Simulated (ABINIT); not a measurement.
The system is BaO.

```xyz
2
Lattice="0.0000 2.7500 2.7500 2.7500 0.0000 2.7500 2.7500 2.7500 0.0000" Properties=species:S:1:pos:R:3 pbc="T T T"
Ba    0.0000    0.0000    0.0000
O     2.7500    2.7500    2.7500
```

Base run:

```yaml
Program: ABINIT 10.8.3 (patched build)
Functional: WC
Potentials_or_basis: JTH PAW PBE v2.0
Cutoff: 762 eV
k_mesh: 8 × 8 × 8
Occupations: fermi-dirac, width 0.05 eV
Spin: no spin polarisation
```

Its results: band gap on the k mesh 1.82 eV, direct; pressure 0.7 GPa.

The run is repeated on the same cell with these changes: functional from WC to LDA. What comes out?

Band gap on the k mesh 1.78 eV, direct; pressure -1.6 GPa.

LDA binds more tightly than WC, so the same cell stands under less pressure.

Caveats: this set's barium file shifts pressures by 1.5 GPa and gaps by 0.1 eV against other sets; the PAW data sets were made with another functional, which shifts forces and pressure a little; spin-orbit coupling is left out, which moves the levels of the heavy elements.

A k mesh can miss the band edges.

Wall times with 2 atoms in the input: LDA single point, 19 s; WC single point, 29 s. They ran on one thread of Intel Xeon Platinum 8488C (Sapphire Rapids). Launch command: `abinit run.abi > log 2>&1`. Each time covers all that its run computed. The hosts were shared with other jobs.
